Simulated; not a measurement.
Sr and its substituted relatives

All numbers below come from DFT PBEsol, scalar-relativistic, plane waves, PAW. Settings: 420 eV cutoff, 12×12×6 k-mesh, Gaussian smearing of 0.10 eV, no spin polarisation.

Reference structure (relaxed):

```yaml
crystal:
  lattice:
    - [4.19454, 0.00000, 0.00000]
    - [-2.09727, 3.63258, 0.00000]
    - [0.00000, 0.00000, 6.87853]
  atoms:
    - { symbol: Sr, position: [0.33333, 0.66667, 0.25000] }
    - { symbol: Sr, position: [0.66667, 0.33333, 0.75000] }
```

Each substitution replaces an element on all its sites; cell and atoms are then relaxed within the symmetry of the start. The crystals needn't be the stable forms of their compositions. Mesh and smearing follow each crystal's size and gap, and collinear spin was kept, from parallel moments, in Ni, Fe alone; the others ran without spin polarisation.

Energies of formation count from the elements' standard states in the same functional (gases as molecules, bromine and mercury as crystals, carbon as graphite, phosphorus as black phosphorus), at zero temperature and without zero-point motion.

Spin-orbit coupling is left out, which matters for the bands and energies of heavy elements. Starting moments were lost in some runs.

Problem. Rank these by volume per atom, smallest first.
A. Ni (Sr→Ni)
B. Ca (Sr→Ca)
C. Ba (Sr→Ba)
D. Be (Sr→Be)
E. Sr (the start)
F. Fe (Sr→Fe)
G. Rb (Sr→Rb)

Solution. D (7.84 Å³), F (9.81 Å³), A (10.41 Å³), B (40.72 Å³), E (52.40 Å³), C (57.52 Å³), G (86.48 Å³).

Problem. Rank them by formation energy in this structure, most negative first. Some lie within 10 meV/atom of each other, which is a tie at this accuracy.
A. Ca (Sr→Ca)
B. Fe (Sr→Fe)
C. Ba (Sr→Ba)
D. Be (Sr→Be)
E. Rb (Sr→Rb)
F. Ni (Sr→Ni)
G. Sr (the start)

Solution. B (-0.027 eV/atom), E (-0.001 eV/atom), D (0.002 eV/atom), A (0.004 eV/atom), G (0.005 eV/atom), C (0.011 eV/atom), F (0.027 eV/atom).

Time and hardware: 14 of the runs behind this took 0.71 to 58 s of wall time each (median 12 s), on 1 to 4 threads of Arm Neoverse V1 or Arm Neoverse V2 (where recorded). Launch command of the longest: `dft run input.yaml --threads 1 --pin off --max-ram 2560MiB --backend cpu --events-out ev --progress --plain --runs-dir out`. Some hosts were shared, and the program was a development build.
